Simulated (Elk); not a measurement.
## Momentum density of GaP (F-43m)

```
CELL_PARAMETERS angstrom
0.00000 2.72525 2.72525
2.72525 0.00000 2.72525
2.72525 2.72525 0.00000
ATOMIC_POSITIONS crystal
Ga 0.00000 0.00000 0.00000
P 0.75000 0.75000 0.75000
```

Computed, not measured; unless marked otherwise by LDA, all-electron APW+lo in Elk 11.2.3 with local patches, scalar-relativistic. k mesh 8×8×8, Fermi-Dirac smearing of 0.027 eV, RKmax 7.5. Cell and positions are as listed in the database, not relaxed.

The momentum density of the 18 electrons in bands (cores left out) is summed up to 8 bohr⁻¹ and integrated over planes: J(p) = ∬ ρ(p) d²p⊥, in electrons a cell per bohr⁻¹, impulse approximation, no correlation correction.

Problem. What are the directional profiles (Cartesian directions)?

Solution. 

| p (bohr⁻¹) | J[100] | J[110] | J[111] |
| --- | --- | --- | --- |
| 0.00 | 6.789 | 6.801 | 6.738 |
| 0.25 | 6.553 | 6.477 | 6.431 |
| 0.50 | 5.442 | 5.303 | 5.507 |
| 0.75 | 3.648 | 4.007 | 3.786 |
| 1.00 | 2.237 | 2.127 | 2.230 |
| 1.25 | 1.681 | 1.643 | 1.644 |
| 1.50 | 1.459 | 1.463 | 1.453 |
| 1.75 | 1.308 | 1.308 | 1.313 |
| 2.00 | 1.174 | 1.166 | 1.178 |
| 2.25 | 1.046 | 1.047 | 1.041 |
| 2.50 | 0.925 | 0.930 | 0.910 |
| 2.75 | 0.811 | 0.804 | 0.799 |
| 3.00 | 0.706 | 0.705 | 0.707 |
| 3.25 | 0.611 | 0.615 | 0.622 |
| 3.50 | 0.526 | 0.527 | 0.536 |
| 3.75 | 0.453 | 0.449 | 0.454 |
| 4.00 | 0.388 | 0.388 | 0.382 |

Problem. How many electrons have |p| along the first direction under 4 bohr⁻¹, and how large is the anisotropy?

Solution. Twice the area under J[100] is 16.08 (the cutoff trims the planes, and the coarse grid in p adds an error of a per cent or so) of 18; the rest lies at higher momentum, in the tails that orthogonality to the cores and any tightly bound shells give, or beyond the cutoff. Against J[100], the largest difference is J[110] − J[100] near p = 0.75, 0.359, or 5.3 % of J(0).

Limits of these numbers: this read-out of Elk was held against a second program or published values on a few crystals only; momentum cutoff trims the tails of tight shells.

Cost: the Elk run behind this (2 atoms in its input, one SCF iteration) took 54 s on one thread of Intel Xeon 6975P-C (Granite Rapids). Launch command: `OMP_NUM_THREADS=1 elk`. The host was shared, so the time is rough.
